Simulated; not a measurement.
# CeIn3 (Pm-3m): single point with PBEsol

Aim: the single point of CeIn3 with PBEsol.

All numbers are computed with an electronic-structure code; they aren't measurements. Logs are shortened: lines on timing, memory, paths and dates and some standing lists are left out, and cuts for length are marked.

## (1) The structure

The structure is cubic, space group Pm-3m (No. 221). Conventional cell: a = 4.691 Å, b = 4.691 Å, c = 4.691 Å, α = 90.00°, β = 90.00°, γ = 90.00°. Ce (site symmetry m-3m) is surrounded by 12 In at 3.32 Å. Around In (site symmetry 4/mmm) lie 4 Ce at 3.32 Å and 8 In at 3.32 Å.

## (2) Single point, PBEsol, collinear spin, ferromagnetic start

Contents of input.yaml:

```yaml
crystal:
  lattice:
    - [4.69074, 0.0, 0.0]
    - [0.0, 4.69074, 0.0]
    - [0.0, 0.0, 4.69074]
  atoms:
    - { symbol: Ce, position: [0.0, 0.0, 0.0], spin: 2.5 }
    - { symbol: In, position: [0.5, 0.5, 0.0] }
    - { symbol: In, position: [0.5, 0.0, 0.5] }
    - { symbol: In, position: [0.0, 0.5, 0.5] }
hamiltonian:
  xc: pbesol
  pseudopotentials: { kind: paw }
magnetization:
  spin_polarized: true
kpoints:
  mp_grid: { grid: [6, 6, 6] }
scf:
  occupations: { method: fermi_dirac, width: 0.05 }
output:
  forces: true
  stress: true
  eigenvalues: true
```

Potentials or basis: built-in PAW.

Launch:

```sh
$ dft run input.yaml --threads 2 --pin off --max-ram 5632MiB --backend cpu --events-out ev --progress --plain --runs-dir out
```

What it wrote:

```text
Warning: where an SCF of this run starts from atoms to list the orders of its open shells, Ce (site 0, from 0) starts with 0.97 μB on its 4f shell and 1.03 μB on its 5d shell, in the place of the 2.50 μB that the deck gives it: its open shells can hold no more by Hund's first rule. To start from spheres of the given moment, type scf.initial_density.shell_occupations: []
Warning: RAYON_NUM_THREADS=2 ignored (pool sized by the plan → 2); use --threads N
band count auto-derived: 36 (N_el = 51.0; filled up to band 26; 33 by the electrons, moments and atoms)
Engine: dft, aarch64-unknown-linux-gnu
Pseudopotentials: kind: paw
Pseudopotential: Ce, paw, valence charge 12, recommended cutoff 420 eV (normal), Ce.paw
Pseudopotential: In, paw, valence charge 13, recommended cutoff 420 eV (normal), In.paw
Functional definition: PBEsol
  exchange = pbesol_x
  correlation = pbesol_c
Crystal: 4 atoms, lattice volume = 103.211 Å³
Basis set: ecut = 420 eV, 2007 PW (Γ), exchange–correlation on 64×64×64 points (8 copies of the dense FFT grid, shifted against one another)
Bands: 36, of which v1, the nominal top of the filled ones, is band 26 counted from 1 (25 counted from 0)
Symmetry: 48 space group operations
Space group: Pm-3m (ITA 221), of the structure as read, at distance tolerance 4.7e-5 Å
Magnetic group: BNS 221.92 (UNI 1594), of the structure as read, at distance tolerance 4.7e-5 Å
k-points: 20 of 216
Non-local potential: Ce, projectors of the file, l = 0: 3, l = 1: 2, l = 2: 2, l = 3: 3
Non-local potential: In, projectors of the file, l = 0: 2, l = 1: 2, l = 2: 2, l = 3: 2
PAW form: soft (Blöchl's): semilocal exchange-correlation on the pseudo side does not see the compensation charge
PAW frozen core: Ce, regenerated for the run's functional, and the local potential with it (the file was generated under x = pbe(κ = 0.804, μ = 0.2195149727645171), c = pbe(β = 0.06672455060314922))
PAW frozen core: In, regenerated for the run's functional, and the local potential with it (the file was generated under x = pbe(κ = 0.804, μ = 0.2195149727645171), c = pbe(β = 0.06672455060314922))
PAW one-centre angular grid: Ce, 590 points (default); XC on 64 Gauss nodes
PAW one-centre angular grid: In, 590 points (default); XC on 64 Gauss nodes
Initial density: superposition of atomic densities (chi_scale 0.1, normalization cell, long waves kept (reshape's long-wave potential 0.00 eV rms))
Starting moments: Σ|m| = 2.5 μB on 1 of 4 sites
Initial wavefunctions: pseudopotential atomic-orbital guess
Functional: x = pbesol(κ = 0.804, μ = 0.12345679012345678), c = pbesol(β = 0.046)
SCF iter   1: F=—  HF=-23064.356338 eV  |F-HF|=—  |Δ(HF+E_count)|=         —  Δρ=5.60e-2 (↑4.83e-2 ↓5.60e-2)  dr2=5.33e0  dr2_m=3.58e-1  M=0.665 μB ∫|m|=0.713 μB  β_m=0.30  ethr=3.10e-3  ⟨swp⟩=6.1  Hψ=5571  notcnv=0
Mixer restart at iter 1: flushing history
preconditioner: auto → Kerker (q_TF=auto, 2.426 Å⁻¹)  [metal: Δε(μ)=0.010 eV  Ē_g=12.290 eV  σ=0.050 eV  W_gap=0.05  n_scr=26 (ndim 8)  ℏωp=25.6 eV  f_vac=0.001  D(μ)=4.19/eV (n_scr^D=32)]
spin=Collinear: Kerker preconditioning applied to the charge; magnetization (m = ρ↑ − ρ↓) channel mixes plain (no charge-response kernel on spin).
SCF iter   2: F=—  HF=-23063.528850 eV  |F-HF|=—  |Δ(HF+E_count)|=   8.27e-1  Δρ=4.06e-2 (↑3.10e-2 ↓4.06e-2)  dr2=2.52e0  dr2_m=1.68e-1  M=0.668 μB ∫|m|=0.707 μB  β_m=0.57  ethr=3.10e-3  ⟨swp⟩=3.8  Hψ=3530  notcnv=0  defer=8
SCF iter   3: F=—  HF=-23062.693849 eV  |F-HF|=—  |Δ(HF+E_count)|=   8.35e-1  Δρ=6.76e-3 (↑6.76e-3 ↓6.41e-3)  dr2=1.47e-1  dr2_m=1.41e-2  M=0.661 μB ∫|m|=0.682 μB  β_m=0.79  ethr=3.10e-3  ⟨swp⟩=3.4  Hψ=3528  notcnv=0  defer=7
SCF iter   4: F=—  HF=-23062.767294 eV  |F-HF|=—  |Δ(HF+E_count)|=   7.34e-2  Δρ=3.65e-3 (↑3.65e-3 ↓1.36e-3)  dr2=2.63e-2  dr2_m=3.68e-3  M=0.699 μB ∫|m|=0.710 μB  β_m=0.89  ethr=2.87e-4  ⟨swp⟩=3.2  Hψ=3376  notcnv=0  defer=1
SCF iter   5: F=—  HF=-23062.783262 eV  |F-HF|=—  |Δ(HF+E_count)|=   1.60e-2  Δρ=1.34e-3 (↑1.34e-3 ↓6.31e-4)  dr2=3.27e-3  dr2_m=7.46e-4  M=0.741 μB ∫|m|=0.752 μB  β_m=0.95  ethr=5.16e-5  ⟨swp⟩=2.7  Hψ=3074  notcnv=0
SCF iter   6: F=—  HF=-23062.784649 eV  |F-HF|=—  |Δ(HF+E_count)|=   1.39e-3  Δρ=3.94e-4 (↑3.94e-4 ↓2.02e-4)  dr2=3.51e-4  dr2_m=1.90e-5  M=0.763 μB ∫|m|=0.774 μB  β_m=0.90  ethr=6.41e-6  ⟨swp⟩=2.1  Hψ=2932  notcnv=0
SCF iter   7: F=—  HF=-23062.784670 eV  |F-HF|=—  |Δ(HF+E_count)|=   2.16e-5  Δρ=8.90e-5 (↑8.90e-5 ↓6.50e-5)  dr2=8.88e-6  dr2_m=3.86e-6  M=0.763 μB ∫|m|=0.775 μB  β_m=0.95  ethr=6.88e-7  ⟨swp⟩=2.0  Hψ=2841  notcnv=0
SCF iter   8: F=—  HF=-23062.787944 eV  |F-HF|=—  |Δ(HF+E_count)|=   3.27e-3  Δρ=2.79e-5 (↑2.79e-5 ↓1.87e-5)  dr2=1.93e-6  dr2_m=1.44e-7  M=0.764 μB ∫|m|=0.777 μB  β_m=0.98  ethr=1.74e-8  ⟨swp⟩=2.0  Hψ=2544  notcnv=0
SCF iter   9: F=—  HF=-23062.787944 eV  |F-HF|=—  |Δ(HF+E_count)|=   1.77e-7  Δρ=1.30e-5 (↑1.30e-5 ↓4.89e-6)  dr2=3.09e-7  dr2_m=3.70e-8  M=0.765 μB ∫|m|=0.777 μB  β_m=0.99  ethr=3.79e-9  ⟨swp⟩=2.0  Hψ=2591  notcnv=0
SCF iter  10: F=—  HF=-23062.787944 eV  |F-HF|=—  |Δ(HF+E_count)|=   1.71e-7  Δρ=4.32e-6 (↑4.32e-6 ↓2.17e-6)  dr2=3.80e-8  dr2_m=4.10e-9  M=0.765 μB ∫|m|=0.777 μB  β_m=0.99  ethr=6.06e-10  ⟨swp⟩=2.0  Hψ=2591  notcnv=0
iter 11 did not close the SCF: its close was put off for a magnetic moment that had not settled (scf_convergence_deferred on its scf_iter line)
SCF iter  11: F=-23062.787944 eV  HF=-23062.787944 eV  |F-HF|=6.41e-8  |Δ(HF+E_count)|=   2.27e-8  Δρ=6.74e-6 (↑6.74e-6 ↓8.92e-7)  dr2=6.78e-8  dr2_m=8.78e-9  M=0.765 μB ∫|m|=0.777 μB  β_m=1.00  ethr=7.46e-11  ⟨swp⟩=2.0  Hψ=5029  notcnv=0
SCF iter  12: F=-23062.787944 eV  HF=-23062.787944 eV  |F-HF|=4.96e-9  |Δ(HF+E_count)|=   3.70e-9  Δρ=1.91e-6 (↑1.91e-6 ↓1.89e-7)  dr2=5.20e-9  dr2_m=7.60e-10  M=0.765 μB ∫|m|=0.777 μB  ethr=7.46e-11  ⟨swp⟩=1.9  Hψ=3998  notcnv=0
SCF 1 converged in 12 iterations: F = -23062.787944 eV  dr2 = 5.20e-9
SCF converged after 12 iterations
Magnetization: 0.7647 μB (25.8823 up, 25.1177 down)
Absolute magnetization: 0.7762 μB (∫|ρ↑−ρ↓|, with the PAW one-centre terms)
Spin contamination: 0.0210 ħ² per cell (⟨S²⟩ above its minimum at these occupations)
Per-site moments (μB) at R_I (Å): [(0.6902948225291082, 1.3682023008979816), (0.0069752040854323535, 1.3682023008979816), (0.006975204085432376, 1.3682023008979816), (0.00697520408543247, 1.3682023008979816)]
Free energy (F): -23062.787944 eV
Harris-Foulkes:  -23062.787944 eV  (|F-HF|=4.96e-9)
Internal energy: -23062.722197 eV  (E = F + TS)
E sigma→0 (E₀):  -23062.755071 eV
Entropy (-TS):   -0.065747 eV (-16.437 meV/atom)
Fermi energy:    11.734523 eV
--- Per-component energies (eV) ---
  E_band       = -38.479427
  E_kinetic    = 1099.524724
  E_local      = -3507.521474  (includes V_loc(G=0)·N_el)
  E_nonlocal   = 1061.464146
  E_hartree    = 1362.209263
  E_xc         = -864.368495
  E_vxc        = -549.423101  (∫ρ·V_xc dr)
  E_paw        = -17636.357592  (= ΣΔE_a)
  E_vpaw       = -866.942955  (= ΣTr[D̂ρ^β])
  E_aug_tail   = 0.000075  (compensation charges beyond the density's cutoff)
  E_ewald      = -4578.606847
  E_core_change = 0.934003  (= ΣΔE_core)
  E_smearing   = -0.065747  (= −TS)
  E_closure    = -0.000000  (closes the sum)
  Σ components = -23062.787944   (vs F -23062.787944, Δ=0.00e0)
--- Forces (eV/Å), atoms counted from 1 ---
  atom   1  Ce    -0.00000000     0.00000000     0.00000000
  atom   2  In     0.00000000     0.00000000     0.00000000
  atom   3  In    -0.00000000    -0.00000000     0.00000000
  atom   4  In     0.00000000    -0.00000000     0.00000000
  max |Σ_I F_I| component: 4.12e-29 eV/Å
--- Stress (GPa, compression-positive) ---
       -2.445905      -0.000000       0.000000
       -0.000000      -2.445905       0.000000
        0.000000       0.000000      -2.445905
  P = ⅓ Tr σ = -2.4459 GPa (-24.459 kbar)
--- Band table (eV; the first three rows and the last of 40) ---
  k-point 0 ↑: bands = ["-22.9100", "-5.7005", "-5.7005", "-5.7005", "-2.7157", "-2.7157", "-2.7157", "-2.7121", "-2.5399", "-2.5399", "-2.4227", "-2.4227", "-2.4227", "-2.3411", "-2.3411", "-2.1892", "-2.1760", "-2.1760", "-2.1760", "3.0778", "8.8259", "8.8259", "10.5898", "10.5898", "10.5898", "11.7473", "11.7473", "11.7473", "12.1138", "12.3396", "12.3396", "12.3396", "13.9111", "13.9111", "13.9111", "15.3054"]
  k-point 1 ↑: bands = ["-22.9090", "-5.7422", "-5.7087", "-5.7087", "-2.7084", "-2.6830", "-2.6797", "-2.6797", "-2.5278", "-2.5172", "-2.4299", "-2.4071", "-2.4071", "-2.3573", "-2.3407", "-2.2132", "-2.2132", "-2.2066", "-2.1760", "3.3179", "7.9421", "8.9817", "10.5564", "10.5564", "11.1454", "11.6760", "11.7399", "11.7399", "12.1117", "12.2535", "12.2535", "12.3850", "13.7491", "13.7491", "13.8379", "13.9284"]
  k-point 2 ↑: bands = ["-22.9071", "-5.8229", "-5.7249", "-5.7249", "-2.6925", "-2.6110", "-2.5829", "-2.5829", "-2.5037", "-2.4604", "-2.4456", "-2.4051", "-2.3778", "-2.3778", "-2.3412", "-2.3105", "-2.3105", "-2.2514", "-2.1760", "3.9989", "6.4936", "9.4379", "10.4266", "10.4266", "11.2761", "11.7452", "11.7452", "11.8194", "12.1076", "12.1216", "12.1216", "12.6654", "12.8259", "13.8570", "13.8570", "13.9637"]
  k-point 19 ↓: bands = ["-22.5723", "-5.5295", "-5.5295", "-5.5295", "-2.6049", "-2.6049", "-2.6049", "-2.5881", "-2.5352", "-2.5352", "-2.5352", "-2.3983", "-2.3983", "-2.3983", "-2.3713", "-2.3713", "-2.1989", "-2.1989", "-2.1989", "6.8862", "6.8862", "6.8862", "8.3438", "10.3978", "10.3978", "10.3978", "12.4284", "12.4284", "12.4284", "12.4793", "12.4793", "12.4793", "12.5347", "15.1663", "15.1663", "15.3275"]
```

Run time: 7.9 s. Hardware: 2 threads of Arm Neoverse V1, shared host; peak memory 0.47 GiB.

What came out:

```yaml
Free_energy: -23062.7879 eV
Pressure: -2.4 GPa
Band_gap_on_the_k_mesh: none (metal or under the smearing width)
Net_moment: 0.76 μB per cell
Absolute_moment: 0.78 μB per cell
Site_moments: Ce +0.69; In +0.01 μB
```

Caveat: the magnetic or orbital state may not be the lowest; spin-orbit coupling is left out, which moves the levels of the heavy elements; without U or exact exchange the f levels are misplaced, which can close gaps and shift moments and volumes; the PAW data sets come from PBE, with cores solved anew for the run's functional, which leaves a small shift of forces and pressure. The state reached can hang on the start; a lower one may exist.
